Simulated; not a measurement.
**YCu2 at several levels of theory**

One geometry, relaxed with PBE, and single points on it; plane waves with PAW potentials, scalar-relativistic unless the row names spin-orbit coupling. No spin polarisation. Meshes are on the primitive cell of 6 atoms. Gaps are the least over mesh and band path; pressure is positive in compression. Smearing is Gaussian, 0.10 eV.

```
Y Cu
1.0
    -2.15195    3.42856    3.67047
     2.15195   -3.42856    3.67047
     2.15195    3.42856   -3.67047
Y Cu
2 4
Direct
  0.79307 0.54307 0.25000
  0.20693 0.45693 0.75000
  0.21565 0.16492 0.05074
  0.61418 0.16492 0.44926
  0.78435 0.83508 0.94926
  0.38582 0.83508 0.55074
```

```csv
level,cutoff (eV),k mesh,gap (eV),pressure (GPa),rough cost with bands (core-min)
PBE,420,10×10×10,0,0.0,4
```

**Question.** What do r2SCAN, PBEsol give on the same cell?

**Answer.**
| level | cutoff (eV) | k mesh | gap (eV) | pressure (GPa) | rough cost with bands (core-min) |
| --- | --- | --- | --- | --- | --- |
| r2SCAN | 500 | 10×10×10 | 0 | -2.1 | 7 |
| PBEsol | 420 | 10×10×10 | 0 | -4.4 | 4 |